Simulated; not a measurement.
Crystal: MgAl2C2.

```xyz
5
Lattice="3.3770 0.0000 0.0000 -1.6885 2.9246 0.0000 0.0000 0.0000 5.8170" Properties=species:S:1:pos:R:3 pbc="T T T"
Al    1.6885    0.9749    3.6222
Al    0.0000    1.9497    2.1948
Mg    0.0000    0.0000    0.0000
C     1.6885    0.9749    1.5438
C     0.0000    1.9497    4.2732
```

```yaml
Program: an electronic-structure code
Task: relaxation of cell and atoms
Functional: r2SCAN
Potentials_or_basis: built-in PAW
Cutoff: "500 eV (not typed: the program's choice for these potentials)"
k_mesh: 9 × 9 × 5
Occupations: fermi-dirac, width 0.05 eV
Spin: no spin polarisation
```

At the start: volume 11.49 Å³/atom.

**Question.** How do energy, volume and symmetry change on relaxing?

**Answer.** It ends after 7 steps and the volume is 11.40 Å³/atom (-0.8 %); space group P-3m1 (No. 164, to 0.05 Å).

Step by step:
| step | energy change (eV) | largest force (eV/Å) | volume (Å³) |
| --- | --- | --- | --- |
| 1 | 0.0000 | 3.1222 | 57.45 |
| 2 | -0.3561 | 1.0014 | 56.42 |
| 3 | -0.4566 | 0.5516 | 56.83 |
| 4 | -0.4958 | 0.1959 | 56.96 |
| 5 | -0.5010 | 0.0264 | 56.97 |
| 6 | -0.5011 | 0.0005 | 56.99 |
| 7 | -0.5010 | 0.0004 | 56.99 |

Final structure:
```yaml
crystal:
  lattice:
    - [3.37273, 0.00000, 0.00000]
    - [-1.68637, 2.92087, 0.00000]
    - [0.00000, 0.00000, 5.78464]
  atoms:
    - { symbol: Al, position: [0.66667, 0.33333, 0.64945] }
    - { symbol: Al, position: [0.33333, 0.66667, 0.35055] }
    - { symbol: Mg, position: [0.00000, 0.00000, 0.00000] }
    - { symbol: C, position: [0.66667, 0.33333, 0.27036] }
    - { symbol: C, position: [0.33333, 0.66667, 0.72964] }
```

Caveat: the plane-wave basis is chosen anew once the cell has moved, so the energies of steps on either side of that aren't comparable; the PAW data sets come from PBE, with cores solved anew for the run's functional, which leaves a small shift of forces and pressure.

The r2SCAN cell relaxation behind this (5 atoms in its input) took 30 s on 2 threads of Intel Xeon Platinum 8259CL (Skylake/Cascade Lake), with a peak memory of 0.55 GiB. The command was `dft run input.yaml --threads 2 --pin off --max-ram 5632MiB --backend cpu --events-out ev --progress --plain --runs-dir out`. The host was shared, so the time is rough. The program was a development build.
